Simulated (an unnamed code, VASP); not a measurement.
# Cross-check of ZnS between VASP and the unnamed code, part 2 of 2

One calculation is typed for both programs; each brings its own data sets. How far apart do they land? The cell is taken from a series of runs on this material, whose earlier steps may have relaxed, scaled, displaced or heated it; both programs get it as it stands.

VASP 6.6.1 and the unnamed code.

So far: The starting structure; the unnamed code: zone-centre phonons, LDA.

## 3. VASP: zone-centre phonons, LDA

Level of this step: LDA; plane waves and PAW (S, Zn) (VASP).

The same cell, functional (in two slightly different forms) and mesh now go to VASP, with its own data sets.

Lines of VASP's logs that name or quote its potential files are left out.

Input file INCAR:

```
SYSTEM = ZnS
PREC = Accurate
ENCUT = 500
EDIFF = 1E-08
NELM = 120
ISMEAR = 0
SIGMA = 0.01
LREAL = .FALSE.
ALGO = Normal
GGA = CA
NBANDS = 15
LORBIT = 11
LWAVE = .FALSE.
LCHARG = .FALSE.
ISIF = 2
IBRION = 8
LEPSILON = .TRUE.
LASPH = .TRUE.
GGA_COMPAT = .FALSE.
EFERMI = MIDGAP
KPAR = 2
```

Input file POSCAR:

```
ZnS
1.0
    0.0594221724      2.6548127907      2.6548127907
    2.6548127907      0.0594221724      2.6548127907
    2.6548127907      2.6548127907      0.0594221724
S Zn
1 1
Direct
    0.9977877464      0.9977877464      0.9977877464
    0.7522122536      0.7522122536      0.7522122536
```

Input file KPOINTS:

```
Automatic mesh
0
Gamma
12 12 12
0 0 0
```

PAW data sets: S and Zn (LDA family, release 64).

Launch:

```bash
$ mpirun -np 2 vasp_std
```

Numbers of over 12 decimals in the logs are rounded to 6 here.

Output:

```text
[banner, memory and clock lines left out]
running    2 mpi-ranks, on    1 nodes
 distrk:  each k-point on    1 cores,    2 groups
 distr:  one band on    1 cores,    1 groups

 POSCAR found type information on POSCAR S Zn
 POSCAR found :  2 types and       2 ions
 LDA part: xc-table for (Slater(with rela. corr.)+CA(PZ))
 , standard interpolation
 POSCAR, INCAR and KPOINTS ok, starting setup
 FFT: planning ... GRIDC
 FFT: planning ... GRID_SOFT
 FFT: planning ... GRID
 WAVECAR not read
 entering main loop
       N       E                     dE             d eps       ncg     rms          rms(c)
DAV:   1     0.806863514270E+02    0.80686E+02   -0.85445E+03  5670   0.142E+03
DAV:   2    -0.347414585100E+01   -0.84160E+02   -0.79059E+02  6356   0.266E+02
DAV:   3    -0.858471321618E+01   -0.51106E+01   -0.50865E+01  7084   0.630E+01
DAV:   4    -0.863670547780E+01   -0.51992E-01   -0.51977E-01  6832   0.666E+00
DAV:   5    -0.863729638002E+01   -0.59090E-03   -0.59088E-03  7189   0.687E-01    0.808E+00
DAV:   6    -0.822756652756E+01    0.40973E+00   -0.82103E-01  8542   0.346E+01    0.615E+00
DAV:   7    -0.819623828464E+01    0.31328E-01   -0.26896E-01  6923   0.565E+00    0.290E+00
DAV:   8    -0.818999505390E+01    0.62432E-02   -0.63924E-03  8555   0.150E+00    0.661E-01
DAV:   9    -0.818940804308E+01    0.58701E-03   -0.13773E-03  6454   0.283E-01    0.771E-02
DAV:  10    -0.818942122028E+01   -0.13177E-04   -0.10143E-04  7259   0.971E-02    0.377E-02
DAV:  11    -0.818941882248E+01    0.23978E-05   -0.12901E-05  8820   0.781E-02    0.858E-03
DAV:  12    -0.818941883960E+01   -0.17119E-07   -0.14160E-06  7070   0.179E-02    0.408E-03
DAV:  13    -0.818941885467E+01   -0.15071E-07   -0.12842E-07  7399   0.447E-03    0.440E-04
DAV:  14    -0.818941885456E+01    0.11687E-09   -0.54818E-09  4284   0.116E-03
   1 F= -.81894189E+01 E0= -.81894189E+01  d E =0.000000E+00
 Linear response reoptimize wavefunctions to high precision
DAV:   1    -0.818941885473E+01   -0.17690E-09   -0.14539E-09  5166   0.607E-04
DAV:   2    -0.818941885475E+01   -0.15461E-10   -0.30351E-10  3395   0.161E-04
 Linear response G [H, r] |phi>, progress :
  Direction:   1
       N       E                     dE             d eps       ncg     rms
RMM:   1    -0.482444672918E+02   -0.48244E+02    0.15601E+02  9588   0.746E+01
RMM:   2    -0.488724486041E+02   -0.62798E+00   -0.95648E+00  9688   0.269E+01
RMM:   3    -0.491147861229E+02   -0.24234E+00   -0.78908E-01 10625   0.665E+00
RMM:   4    -0.491222834941E+02   -0.74974E-02   -0.24402E-02 10886   0.138E+00
RMM:   5    -0.491231404877E+02   -0.85699E-03   -0.27129E-03 11138   0.326E-01
RMM:   6    -0.491231669432E+02   -0.26455E-04   -0.11316E-04 11156   0.892E-02
RMM:   7    -0.491231793763E+02   -0.12433E-04   -0.21818E-05 11262   0.263E-02
RMM:   8    -0.491231801598E+02   -0.78352E-06    0.46234E-06 11390   0.865E-03
RMM:   9    -0.491231806774E+02   -0.51763E-06    0.29264E-06 10482   0.286E-03
RMM:  10    -0.491231809893E+02   -0.31186E-06    0.17625E-06  8619   0.113E-03
RMM:  11    -0.491231810246E+02   -0.35257E-07    0.13095E-06  7576   0.463E-04
RMM:  12    -0.491231810786E+02   -0.54016E-07    0.14073E-06  6539   0.261E-04
RMM:  13    -0.491231810882E+02   -0.96046E-08    0.63233E-07  5804   0.176E-04
RMM:  14    -0.491231810802E+02    0.80037E-08    0.37354E-06  5317   0.149E-04
RMM:  15    -0.491231810981E+02   -0.17906E-07    0.18544E-06  4870   0.137E-04
RMM:  16    -0.491231810800E+02    0.18116E-07    0.97623E-07  4547   0.132E-04
RMM:  17    -0.491231810956E+02   -0.15615E-07    0.19943E-06  4274   0.131E-04
RMM:  18    -0.491231810800E+02    0.15556E-07    0.26848E-06  4089   0.130E-04
 Linear response G [H, r] |phi>, progress :
  Direction:   2
       N       E                     dE             d eps       ncg     rms
RMM:   1    -0.517142970869E+02   -0.51714E+02    0.97795E+01  9754   0.717E+01
RMM:   2    -0.522389243241E+02   -0.52463E+00   -0.91277E+00  9548   0.261E+01
RMM:   3    -0.523961813004E+02   -0.15726E+00   -0.63866E-01 10615   0.623E+00
RMM:   4    -0.524058611308E+02   -0.96798E-02   -0.16631E-02 10998   0.130E+00
RMM:   5    -0.524072076603E+02   -0.13465E-02   -0.38332E-03 11106   0.312E-01
RMM:   6    -0.524069420609E+02    0.26560E-03    0.12602E-03 11137   0.859E-02
RMM:   7    -0.524070633454E+02   -0.12128E-03    0.22726E-04 11238   0.256E-02
RMM:   8    -0.524070661028E+02   -0.27573E-05    0.23224E-04 11384   0.894E-03
RMM:   9    -0.524070829476E+02   -0.16845E-04    0.67270E-05 10417   0.303E-03
RMM:  10    -0.524070862054E+02   -0.32578E-05    0.35169E-05  8554   0.128E-03
RMM:  11    -0.524070884972E+02   -0.22917E-05    0.14299E-05  7396   0.531E-04
RMM:  12    -0.524070892567E+02   -0.75957E-06    0.69687E-06  6342   0.300E-04
RMM:  13    -0.524070896003E+02   -0.34353E-06    0.24346E-06  5701   0.197E-04
RMM:  14    -0.524070897026E+02   -0.10236E-06    0.99856E-07  5316   0.165E-04
[...]
RMM:   2    -0.589037919967E+00   -0.23792E-01   -0.12813E-02 10237   0.845E-01
RMM:   3    -0.589420758998E+00   -0.38284E-03   -0.60721E-04 10392   0.154E-01
RMM:   4    -0.589429365525E+00   -0.86065E-05   -0.39796E-05 10428   0.307E-02
RMM:   5    -0.589429528061E+00   -0.16254E-06   -0.50808E-06 10557   0.816E-03
RMM:   6    -0.589429625020E+00   -0.96959E-07   -0.11276E-06 10499   0.262E-03
[...]
RMM:   8    -0.539940109526E+00   -0.58823E-04   -0.18960E-07 26641   0.529E-03    0.838E-04
RMM:   9    -0.539936359198E+00    0.37503E-05    0.56561E-08 27327   0.150E-03    0.229E-04
RMM:  10    -0.539940123220E+00   -0.37640E-05    0.18278E-08 26996   0.366E-04    0.147E-04
RMM:  11    -0.539940423330E+00   -0.30011E-06   -0.48785E-08 21504   0.121E-04    0.473E-05
RMM:  12    -0.539940232259E+00    0.19107E-06   -0.15210E-08 17224   0.699E-05    0.138E-05
RMM:  13    -0.539940258531E+00   -0.26272E-07    0.65052E-09  9268   0.482E-05    0.139E-06
 change of polarisation eV/A/(eV/A) component  1 :     1.027     0.183    -0.156
 dielectric tensor                  component  1 :     6.137     0.913    -0.778
 Linear response to external field, progress :
  Direction:   2
       N       E                     dE             d eps       ncg     rms          rms(c)
RMM:   1    -0.538095064497E+00   -0.53810E+00   -0.20197E+00 18308   0.386E+00
RMM:   2    -0.563101894334E+00   -0.25007E-01   -0.13472E-02 25851   0.837E-01    0.141E+00
RMM:   3    -0.527640245009E+00    0.35462E-01   -0.24265E-02 25178   0.862E-01    0.733E-01
RMM:   4    -0.532693504002E+00   -0.50533E-02   -0.16468E-02 25710   0.709E-01    0.183E-01
RMM:   5    -0.538891205479E+00   -0.61977E-02   -0.84958E-04 25733   0.189E-01    0.384E-02
RMM:   6    -0.539575998834E+00   -0.68479E-03   -0.87431E-05 24842   0.643E-02    0.238E-02
RMM:   7    -0.539881950857E+00   -0.30595E-03   -0.26373E-06 26310   0.163E-02    0.549E-03
RMM:   8    -0.539941152312E+00   -0.59201E-04   -0.11380E-06 26632   0.529E-03    0.840E-04
RMM:   9    -0.539937330572E+00    0.38217E-05   -0.81013E-08 27340   0.150E-03    0.230E-04
RMM:  10    -0.539941089378E+00   -0.37588E-05   -0.86921E-08 26962   0.366E-04    0.148E-04
RMM:  11    -0.539941372707E+00   -0.28333E-06   -0.74674E-09 21562   0.121E-04    0.474E-05
RMM:  12    -0.539941184886E+00    0.18782E-06   -0.49788E-09 17248   0.701E-05    0.139E-05
RMM:  13    -0.539941214076E+00   -0.29190E-07   -0.40132E-09  9220   0.480E-05    0.134E-06
 change of polarisation eV/A/(eV/A) component  2 :     0.115     1.027    -0.088
 dielectric tensor                  component  2 :     0.577     6.137    -0.441
 Linear response to external field, progress :
  Direction:   3
       N       E                     dE             d eps       ncg     rms          rms(c)
RMM:   1    -0.538188520813E+00   -0.53819E+00   -0.20206E+00 18303   0.386E+00
RMM:   2    -0.563096487056E+00   -0.24908E-01   -0.13472E-02 25845   0.836E-01    0.141E+00
RMM:   3    -0.527647834021E+00    0.35449E-01   -0.24346E-02 25170   0.862E-01    0.733E-01
RMM:   4    -0.532699845242E+00   -0.50520E-02   -0.16533E-02 25693   0.709E-01    0.183E-01
RMM:   5    -0.538890666685E+00   -0.61908E-02   -0.84712E-04 25736   0.188E-01    0.384E-02
RMM:   6    -0.539574314312E+00   -0.68365E-03   -0.74853E-05 24852   0.642E-02    0.238E-02
RMM:   7    -0.539881735974E+00   -0.30742E-03   -0.48538E-06 26282   0.163E-02    0.548E-03
RMM:   8    -0.539940540331E+00   -0.58804E-04   -0.26238E-07 26626   0.528E-03    0.836E-04
RMM:   9    -0.539936789835E+00    0.37505E-05    0.53193E-08 27349   0.150E-03    0.229E-04
RMM:  10    -0.539940553235E+00   -0.37634E-05    0.40227E-08 26962   0.366E-04    0.147E-04
RMM:  11    -0.539940850522E+00   -0.29729E-06   -0.36258E-08 21527   0.120E-04    0.471E-05
RMM:  12    -0.539940661080E+00    0.18944E-06   -0.12797E-08 17134   0.694E-05    0.138E-05
RMM:  13    -0.539940687178E+00   -0.26098E-07    0.94228E-09  9294   0.483E-05    0.133E-06
 change of polarisation eV/A/(eV/A) component  3 :     0.182    -0.155     1.027
 dielectric tensor                  component  3 :     0.909    -0.774     6.137
 Linear response DOF=           2
 Linear response progress:
  Degree of freedom:   1/  2
       N       E                     dE             d eps       ncg     rms          rms(c)
RMM:   1    -0.105351778367E+00   -0.10535E+00    0.52515E-02 35663   0.234E+00
RMM:   2    -0.102885322276E+00    0.24665E-02   -0.51655E-03 22937   0.702E-01    0.181E-01
RMM:   3    -0.103299184383E+00   -0.41386E-03   -0.37349E-04 24996   0.156E-01    0.905E-02
RMM:   4    -0.103709006557E+00   -0.40982E-03   -0.58365E-05 25244   0.556E-02    0.176E-02
RMM:   5    -0.103722384270E+00   -0.13378E-04   -0.49678E-06 26251   0.140E-02    0.969E-03
RMM:   6    -0.103707021883E+00    0.15362E-04   -0.73780E-07 25944   0.419E-03    0.483E-03
RMM:   7    -0.103710080248E+00   -0.30584E-05   -0.10851E-07 25591   0.138E-03    0.679E-04
RMM:   8    -0.103710396300E+00   -0.31605E-06   -0.21337E-08 27366   0.319E-04    0.137E-04
RMM:   9    -0.103709954472E+00    0.44183E-06   -0.63154E-09 26936   0.105E-04    0.443E-05
RMM:  10    -0.103710065869E+00   -0.11140E-06   -0.47829E-09 25924   0.450E-05    0.132E-05
RMM:  11    -0.103710067453E+00   -0.15837E-08   -0.71125E-09 26755   0.200E-05    0.500E-06
 first order change of Fermi-energy  -0.23581E+00
 force on displaced ion       1 direction 1 :  -7.378   0.028   0.028
 Born effective charge ion    1 direction 1 :  -1.877  -0.028  -0.028
 Linear response progress:
  Degree of freedom:   2/  2
       N       E                     dE             d eps       ncg     rms          rms(c)
RMM:   1    -0.212456576220E+00   -0.21246E+00    0.56208E-03 20167   0.221E+00
RMM:   2    -0.210363925514E+00    0.20927E-02   -0.31022E-03 22878   0.490E-01    0.129E-01
RMM:   3    -0.210174702582E+00    0.18922E-03   -0.76285E-05 27229   0.715E-02    0.757E-02
RMM:   4    -0.209935830210E+00    0.23887E-03   -0.14898E-05 26988   0.284E-02    0.443E-03
RMM:   5    -0.209936869146E+00   -0.10389E-05   -0.53146E-07 28221   0.485E-03    0.155E-03
RMM:   6    -0.209941865249E+00   -0.49961E-05    0.14943E-08 27949   0.150E-03    0.287E-04
RMM:   7    -0.209942378356E+00   -0.51311E-06   -0.81284E-09 28403   0.383E-04    0.132E-04
RMM:   8    -0.209942400803E+00   -0.22447E-07    0.36085E-09 27384   0.163E-04    0.331E-05
RMM:   9    -0.209942215602E+00    0.18520E-06   -0.85114E-10 28521   0.507E-05    0.159E-05
RMM:  10    -0.209942169845E+00    0.45757E-07    0.12741E-09 28600   0.195E-05    0.128E-06
RMM:  11    -0.209942174052E+00   -0.42067E-08    0.19787E-10 23419   0.814E-06    0.581E-07
 first order change of Fermi-energy   0.23630E+00
 force on displaced ion       2 direction 1 :  -7.342   0.038   0.038
 Born effective charge ion    2 direction 1 :   1.876   0.028   0.028
 Born effective charges drift removed
 Linear response finished
```

Hardware: 2 MPI ranks of Intel Xeon Platinum 8259CL at 2.50GHz (Skylake/Cascade Lake), shared host.

OUTCAR, selected parts (step 3):

```text
ion  position               nearest neighbor table
   1  0.998  0.998  0.998-   2 2.27   2 2.27   2 2.27   2 2.28
   2  0.752  0.752  0.752-   1 2.27   1 2.27   1 2.27   1 2.28

  LATTYP: Found a trigonal (rhomboedric) cell.
 ALAT       =     3.7549424632
 COS(alpha) =     0.5222519892

 Subroutine GETGRP returns: Found  6 space group operations
 (whereof  6 operations were pure point group operations)

The static configuration has the point symmetry C_3v.

 Found    189 irreducible k-points:

   k-points           NKPTS =    189   k-points in BZ     NKDIM =    189   number of bands    NBANDS=     15

   dimension x,y,z NGX =    28 NGY =   28 NGZ =   28
   dimension x,y,z NGXF=    56 NGYF=   56 NGZF=   56

   ENCUT  =  500.0 eV  36.75 Ry    6.06 a.u.   6.85  6.85  6.85*2*pi/ulx,y,z

   NELECT =      18.0000    total number of electrons

 k-points in reciprocal lattice and weights: Automatic mesh
   0.00000000  0.00000000  0.00000000       0.001
   0.08333333 -0.00000000 -0.00000000       0.003
   0.16666667 -0.00000000 -0.00000000       0.003
   0.25000000 -0.00000000  0.00000000       0.003
   0.33333333  0.00000000  0.00000000       0.003
   0.41666667 -0.00000000 -0.00000000       0.003
   0.50000000 -0.00000000  0.00000000       0.002
   0.08333333  0.08333333 -0.00000000       0.003
   0.16666667  0.08333333 -0.00000000       0.007
[...]
-0.41666667  0.50000000  0.41666667       0.003
   0.50000000  0.50000000  0.50000000       0.001

 average (electrostatic) potential at core
       1 -88.5428       2 -36.8557

  Total        0.6083680      0.6083680      0.6083680     -0.2726384     -0.2726384     -0.2726384
  in kB       26.9509580     26.9509580     26.9509580    -12.0779972    -12.0779972    -12.0779972
  external PRESSURE =      26.9509580 kB  Pullay stress =       0.0000000 kB

  energy-cutoff  :      500.00
  volume of cell :       36.17
      direct lattice vectors                 reciprocal lattice vectors
     0.059422172  2.654812791  2.654812791    -0.194781382  0.190517075  0.190517075
     2.654812791  0.059422172  2.654812791     0.190517075 -0.194781382  0.190517075
     2.654812791  2.654812791  0.059422172     0.190517075  0.190517075 -0.194781382

 POSITION                                       TOTAL-FORCE (eV/Angst)
 -----------------------------------------------------------------------------------
      5.35717      5.35717      5.35717        -0.000786     -0.000786     -0.000786
      4.03866      4.03866      4.03866         0.000786      0.000786      0.000786
 -----------------------------------------------------------------------------------
    total drift:                               -0.000343     -0.000343     -0.000343

 MACROSCOPIC STATIC DIELECTRIC TENSOR (including local field effects in DFT)
 ------------------------------------------------------
           6.137409     0.067798     0.067798
           0.067798     6.137409     0.067798
           0.067798     0.067798     6.137409
 ------------------------------------------------------

 PIEZOELECTRIC TENSOR (including local field effects)  for field in x, y, z        (C/m^2)
          XX          YY          ZZ          XY          YZ          ZX
  --------------------------------------------------------------------------------
  x     0.04346    -0.02252    -0.02252     0.00205    -0.65808     0.00205
  y    -0.02252     0.04346    -0.02252     0.00205     0.00205    -0.65808
  z    -0.02252    -0.02252     0.04346    -0.65808     0.00205     0.00205

 BORN EFFECTIVE CHARGES (including local field effects) (in |e|, cummulative output)
 ---------------------------------------------------------------------------------
 ion    1
    1    -1.87617    -0.02814    -0.02814
    2    -0.02814    -1.87617    -0.02814
    3    -0.02814    -0.02814    -1.87617
 ion    2
    1     1.87617     0.02814     0.02814
    2     0.02814     1.87617     0.02814
    3     0.02814     0.02814     1.87617

 Eigenvectors and eigenvalues of the dynamical matrix
 ----------------------------------------------------

   1 f  =    9.166548 THz    57.595120 2PiTHz  305.763129 cm-1    37.909779 meV
             X         Y         Z           dx          dy          dz
      5.357170  5.357170  5.357170     0.667664   -0.373230   -0.294434
      4.038664  4.038664  4.038664    -0.466701    0.260890    0.205811

   2 f  =    9.166548 THz    57.595120 2PiTHz  305.763129 cm-1    37.909779 meV
             X         Y         Z           dx          dy          dz
      5.357170  5.357170  5.357170     0.045493    0.555468   -0.600961
      4.038664  4.038664  4.038664    -0.031800   -0.388275    0.420075

   3 f  =    9.108982 THz    57.233423 2PiTHz  303.842942 cm-1    37.671707 meV
             X         Y         Z           dx          dy          dz
      5.357170  5.357170  5.357170     0.473523    0.473523    0.473523
      4.038664  4.038664  4.038664    -0.330317   -0.330317   -0.330317

   4 f/i=    0.007790 THz     0.048944 2PiTHz    0.259836 cm-1     0.032216 meV
             X         Y         Z           dx          dy          dz
      5.357170  5.357170  5.357170     0.345980   -0.445643    0.099662
      4.038664  4.038664  4.038664     0.494960   -0.637537    0.142577

   5 f/i=    0.007790 THz     0.048944 2PiTHz    0.259836 cm-1     0.032216 meV
             X         Y         Z           dx          dy          dz
      5.357170  5.357170  5.357170    -0.314832   -0.142212    0.457044
      4.038664  4.038664  4.038664    -0.450399   -0.203448    0.653848

   6 f/i=    0.016514 THz     0.103758 2PiTHz    0.550834 cm-1     0.068295 meV
             X         Y         Z           dx          dy          dz
      5.357170  5.357170  5.357170     0.330317    0.330317    0.330317
      4.038664  4.038664  4.038664     0.473523    0.473523    0.473523

 MACROSCOPIC STATIC DIELECTRIC TENSOR IONIC CONTRIBUTION
 ------------------------------------------------------
           2.394765     0.083285     0.083285
           0.083285     2.394765     0.083285
           0.083285     0.083285     2.394765
 ------------------------------------------------------

 ELASTIC MODULI CONTR FROM IONIC RELAXATION (kBar)
 Direction    XX          YY          ZZ          XY          YZ          ZX
 --------------------------------------------------------------------------------
 XX          -3.8472     -3.7285     -3.7285     17.7567     24.5765     18.0060
 YY          -3.7285     -3.8472     -3.7285     18.0060     17.7567     24.5765
 ZZ          -3.7285     -3.7285     -3.8472     24.5765     18.0060     17.7567
 XY          17.7567     18.0060     24.5765   -359.4345     18.6782     18.6782
 YZ          24.5765     17.7567     18.0060     18.6782   -359.4345     18.6782
 ZX          18.0060     24.5765     17.7567     18.6782     18.6782   -359.4345
 --------------------------------------------------------------------------------

 PIEZOELECTRIC TENSOR IONIC CONTR  for field in x, y, z        (C/m^2)
          XX          YY          ZZ          XY          YZ          ZX
  --------------------------------------------------------------------------------
  x    -0.06376    -0.04818    -0.04818    -0.02456     0.87103     0.00818
  y    -0.04818    -0.06376    -0.04818     0.00818    -0.02456     0.87103
  z    -0.04818    -0.04818    -0.06376     0.87103     0.00818    -0.02456
```

## 4. Differences

Known differences besides the potentials themselves: the two LDA forms differ slightly; fixed occupations in the unnamed code, narrow Gaussian smearing in VASP; VASP's response is taken on the typed mesh, the unnamed code refines its own for the field response alone; the cutoff is 420 eV in the unnamed code and 500 eV in VASP; VASP's log shows a relativistic correction to its local exchange, the unnamed code's none. Total energies have different zeros and are not compared.

The two programs side by side:

| quantity | unnamed code | VASP | difference |
| --- | --- | --- | --- |
| ε∞ xx | 6.19 | 6.14 | +0.81 % |
| ε∞ yy | 6.19 | 6.14 | +0.81 % |
| ε∞ zz | 6.19 | 6.14 | +0.81 % |
| Born charge of S1 (mean of the diagonal) (e) | -1.86 | -1.88 | +0.01 |
| Born charge of Zn2 (mean of the diagonal) (e) | 1.86 | 1.88 | -0.01 |
| optical mode 1 (cm⁻¹) | 302.6 | 303.8 | -0.42 % |
| optical mode 2 to 3 (cm⁻¹) | 304.3 | 305.8 | -0.48 % |

Modes are paired by rising frequency, not by their patterns, so a pair may set unlike modes beside each other; they are those without the splitting of longitudinal modes.

## 5. Summary of results

- r.m.s. difference of the optical zone-centre modes, each program's sorted by frequency (zone-centre phonons, LDA): 1.4 cm⁻¹
- difference in ε∞ xx (zone-centre phonons, LDA): +0.8 %

The r.m.s. difference of the optical zone-centre modes, each program's sorted by frequency is 1.4 cm⁻¹ (zone-centre phonons, LDA). Among the rows given in per cent, the largest difference of the zone-centre phonons, LDA pair is in ε∞ xx, +0.8 %. How closely two codes agree says nothing of how well the functional describes the real material.

[Lines on the potential files, build, host, timing and source positions are cut from VASP's logs without a mark.]

[Logs are printed without paths, hosts, clocks, repeated set-up lines and the standing remarks that a program may print on its own settings, such as how far it seeks lower states.]

[Hosts, paths, dates, database ids (printed as entryN), source tags and the programs' standing remarks are cut or masked in the printed files.]

[VASP runs that did not converge can be left out without a line of their own.]
